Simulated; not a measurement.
The following input was run with an electronic-structure code.

```yaml
crystal:
  lattice:
    - [-1.9008, 1.9008, 3.3893]
    - [1.9008, -1.9008, 3.3893]
    - [1.9008, 1.9008, -3.3893]
  atoms:
    - { symbol: Ba, position: [0.0388659995, -0.0444778557, -0.0073968855] }
    - { symbol: O, position: [0.3907, 0.3907, 0.0] }
    - { symbol: O, position: [0.6093, 0.6093, 0.0] }
basis:
  ecutwfc: 420
kpoints:
  mp_grid: { grid: [10, 10, 10] }
hamiltonian:
  xc: pbe
scf:
  occupations: { method: gaussian, width: 0.02 }
output:
  forces: true
  stress: true
  eigenvalues: true
```

Run as
```bash
dft run input.yaml --threads 1 --pin off --max-ram 1331MiB --backend cpu --events-out ev --progress --plain --runs-dir out
```

Computed with DFT PBE, scalar-relativistic, plane waves, PAW.

From the run's log, abridged:

```
Pseudopotentials: kind: paw
Pseudopotential: Ba, paw, valence charge 10, recommended cutoff 420 eV (normal)
Pseudopotential: O, paw, valence charge 6, recommended cutoff 420 eV (normal)
Functional definition: PBE
Crystal: 3 atoms, lattice volume = 48.983 Å³
Basis set: ecut = 420 eV, 959 PW (Γ), exchange–correlation on 60×60×60 points (8 copies of the dense FFT grid, shifted against one another)
Bands: 15, of which v1, the nominal top of the filled ones, is band 11 counted from 1 (10 counted from 0)
Symmetry: 1 space group operations
Space group: P1 (ITA 1), of the structure as read, at distance tolerance 3.7e-5 Å
k-points: 504 of 1000 (time reversal used)
Initial density: superposition of atomic densities (neutral atoms: chi_scale 0, normalization atom), corrected by the library's trained network
Initial wavefunctions: pseudopotential atomic-orbital guess
Functional: x = pbe(κ = 0.804, μ = 0.21951497), c = pbe(β = 0.06672455)
SCF iter   1: F=—  HF=-7085.033358 eV  |F-HF|=—  |Δ(HF+E_count)|=         —  Δρ=2.90e-3  dr2=2.19e-3  ethr=1.77e-3  ⟨swp⟩=8.9  Hψ=58295  notcnv=0
SCF iter   2: F=—  HF=-7085.034415 eV  |F-HF|=—  |Δ(HF+E_count)|=   1.06e-3  Δρ=1.48e-3  dr2=6.54e-4  ethr=9.96e-6  ⟨swp⟩=2.2  Hψ=16333  notcnv=0
SCF iter   3: F=—  HF=-7085.035006 eV  |F-HF|=—  |Δ(HF+E_count)|=   5.91e-4  Δρ=8.81e-4  dr2=3.13e-4  ethr=2.97e-6  ⟨swp⟩=2.2  Hψ=14646  notcnv=0
SCF iter   4: F=—  HF=-7085.034927 eV  |F-HF|=—  |Δ(HF+E_count)|=   7.89e-5  Δρ=2.37e-4  dr2=1.62e-5  ethr=1.42e-6  ⟨swp⟩=2.0  Hψ=9931  notcnv=0
SCF iter   5: F=—  HF=-7085.034922 eV  |F-HF|=—  |Δ(HF+E_count)|=   5.43e-6  Δρ=6.17e-5  dr2=1.95e-6  ethr=7.38e-8  ⟨swp⟩=2.0  Hψ=12347  notcnv=0
SCF iter   6: F=—  HF=-7085.034921 eV  |F-HF|=—  |Δ(HF+E_count)|=   3.38e-7  Δρ=1.58e-5  dr2=1.53e-7  ethr=8.85e-9  ⟨swp⟩=2.0  Hψ=10147  notcnv=0
SCF iter   7: F=-7085.034921 eV  HF=-7085.034921 eV  |F-HF|=9.56e-9  |Δ(HF+E_count)|=   1.49e-8  Δρ=4.77e-6  dr2=1.30e-8  ethr=4.55e-10  ⟨swp⟩=5.0  Hψ=33930  notcnv=0
SCF 1 converged in 7 iterations: F = -7085.034921 eV  dr2 = 1.30e-8
SCF converged after 7 iterations
Free energy (F): -7085.034921 eV
Harris-Foulkes:  -7085.034921 eV  (|F-HF|=9.56e-9)
Internal energy: -7085.034921 eV  (E = F + TS)
E sigma→0 (E₀):  -7085.034921 eV
Fermi energy:    10.033477 eV
--- Per-component energies (eV) ---
  E_band       = -26.307098
  E_kinetic    = 519.853156
  E_local      = -963.776716  (includes V_loc(G=0)·N_el)
  E_nonlocal   = 153.613346
  E_hartree    = 348.010390
  E_xc         = -317.414589
  E_vxc        = -326.234659  (∫ρ·V_xc dr)
  E_paw        = -5540.834287  (= ΣΔE_a)
  E_vpaw       = -105.791264  (= ΣTr[D̂ρ^β])
  E_aug_tail   = 0.004807  (compensation charges beyond the density's cutoff)
  E_ewald      = -1284.491029
  E_smearing   =  0.000000  (= −TS)
--- Forces (eV/Å), atoms counted from 1 ---
  atom   1  Ba     0.53472618    -0.47100014    -0.01841503
  atom   2  O     -0.26359422     0.23221549    -0.12057254
  atom   3  O     -0.27111440     0.23877062     0.13898616
--- Stress (GPa, compression-positive) ---
        4.448590      -1.975380      -0.009527
       -1.975380       4.559240       0.008272
       -0.009527       0.008272       4.030433
  P = ⅓ Tr σ = 4.3461 GPa (43.461 kbar)
--- Band table (eV; the first three rows and the last of 504) ---
  k-point 0: bands = ["-17.3668", "-11.8990", "-5.6354", "-2.0901", "-2.0746", "-2.0227", "2.4693", "5.1094", "5.2743", "7.5809", "7.6287", "12.4020", "13.5320", "13.8600", "15.8763"]
  k-point 1: bands = ["-17.3230", "-11.9610", "-5.6633", "-2.2055", "-2.0786", "-1.9351", "2.5173", "4.7241", "5.3162", "7.4580", "7.8319", "12.7297", "13.8252", "14.0775", "15.6304"]
  k-point 2: bands = ["-17.2113", "-12.0916", "-5.7457", "-2.4647", "-2.0574", "-1.9536", "2.6513", "4.2579", "5.4069", "7.1786", "8.2596", "13.7381", "13.7487", "14.9882", "15.3760"]
  k-point 503: bands = ["-17.1620", "-12.0476", "-6.7992", "-2.3427", "-2.2880", "-1.3102", "3.4317", "5.0769", "5.3380", "8.6446", "8.7528", "11.3141", "13.0582", "14.7190", "16.9509"]
```

The run converged.

Cost: the PBE single point behind this (3 atoms in its input) took 19 s (wall time) on one thread (processor not recorded). The program was a development build.
